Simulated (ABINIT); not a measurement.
Runs of ABINIT 10.8.3 (patched build) on Te2Pd (Merenskyite). Symmetry: P-3m1, No. 164, trigonal system. Conventional cell: a = 4.037 Å, b = 4.037 Å, c = 5.126 Å, α = 90.00°, β = 90.00°, γ = 120.00°. Te (site symmetry 3m) is surrounded by 3 Pd at 2.66 Å. Pd (site symmetry -3m) has 6 Te at 2.66 Å as nearest neighbours. 

```csv
level,potentials or basis,cutoff (eV),fine-grid cutoff,gap on the mesh (eV),pressure (GPa),largest force (eV/Å)
PBE,unnamed-code NC PBE,1116,-,none,6.9,(c)
BLYP,JTH PAW PBE v2.0,707,1306.15 eV,none,14.2,(a)
PW91,JTH PAW PBE v2.0,707,1306.15 eV,none,7.8,1.10
PBE,PseudoDojo NC SR PBE v0.4.1 standard,1116,-,none,7.3,1.00
AM05,JTH PAW PBE v2.0,707,1306.15 eV,none,3.2,(b)
```

Alike in all rows: task single point; no spin polarisation; cell as given; k mesh 8 × 8 × 5; smearing fermi-dirac 0.05 eV.

**Question.** Estimate the missing entries.

**Answer.** (a) 1.41; (b) 0.75; (c) 0.94.

Caveats: the cell's inner coordinates are idealised or old, which leaves forces on the atoms; the PAW data sets were made with another functional, which shifts forces and pressure a little (some runs).

A k mesh can miss the band edges, and the runs leave out spin-orbit coupling on Pd, Te.

A gap of «none» marks a metal or a gap under the smearing width.

The runs don't all hold the same shells in valence.

Wall-clock times with 3 atoms in the input: AM05 single point, 1.7 min; BLYP single point, 1.8 min; PW91 single point, 2 min; PBE single point (2 runs), 4.9 to 10 min each. They ran on one thread of Arm Neoverse V2 or Intel Xeon 6975P-C (Granite Rapids). Launch command: `abinit run.abi > log 2>&1`. Each time covers all that its run computed. The hosts were shared, so the times are rough.
